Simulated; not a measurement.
Does relaxation matter for the field gradients of SnO₂?

Start: a computed structure from the Materials Project (it need not be an observed phase).

```yaml
crystal:
  lattice:
    - [4.78800, 0.00000, 0.00000]
    - [0.00000, 4.86658, 0.00000]
    - [0.00000, 0.00000, 3.24090]
  atoms:
    - { symbol: Sn, position: [0.50000, 0.50000, 0.50000] }
    - { symbol: Sn, position: [0.00000, 0.00000, 0.00000] }
    - { symbol: O, position: [0.29185, 0.32104, 0.00000] }
    - { symbol: O, position: [0.79185, 0.17896, 0.50000] }
    - { symbol: O, position: [0.20814, 0.82104, 0.50000] }
    - { symbol: O, position: [0.70815, 0.67896, 0.00000] }
```

Atom numbers follow the list; atoms alike are taken as one site, whose name carries the number of the first.

The numbers come from a DFT calculation (r2SCAN, plane waves and PAW, scalar-relativistic, 500 eV cutoff, Γ-centred 7×7×10 k-points, Fermi–Dirac smearing 0.01 eV).

The largest force at the start is 0.13 eV/Å. Relaxing the ions at fixed cell moves them by 0.087 Å at most (atom 3, O) and 0.071 Å rms.

| site | atom | moved (Å) | first shell before | first shell after | V_zz before (10²¹ V/m²) | η before |
| --- | --- | --- | --- | --- | --- | --- |
| Sn | 1 | 0.000 | 6 O at 2.09–2.10 Å | 6 O at 2.09–2.10 Å | -5.05 | 0.86 |
| O | 3 | 0.087 | 3 Sn at 2.09–2.10 Å | 3 Sn at 2.09–2.10 Å | -10.99 | 0.11 |

**Question.** What are V_zz and η after the relaxation?

**Answer.** 

| site | atom | V_zz after | η after | change of V_zz |
| --- | --- | --- | --- | --- |
| Sn | 1 | -5.25 | 0.80 | -0.20 |
| O | 3 | -10.98 | 0.10 | +0.01 |

The largest change of V_zz is on Sn, from -5.05 to -5.25. In per cent, |V_zz| changes by +4 on Sn, 0 on O (all sites that start above 0.5).

At this cell the r2SCAN pressure is -8 GPa, so with r2SCAN the cell would shrink if it were relaxed. The entry's cell may itself be off. Without spin–orbit coupling (the program notes it for Sn) the gradients can shift by some per cent, and by up to a factor of two, as the program warns. With these PAW files V_zz is typically within 2 to 3 % of all-electron values, but misses above 10 % occur on Sn.

Timing: of two timed runs behind this (inputs of 6 atoms), the shorter took 68 s of wall time and the longer 3.5 min, on one thread of Arm Neoverse N1. Launch command: `dft run input.yaml --threads 1 --pin off --max-ram 3072MiB --backend cpu --events-out ev --progress --plain --runs-dir out`. The hosts were shared, and the program was a development build.
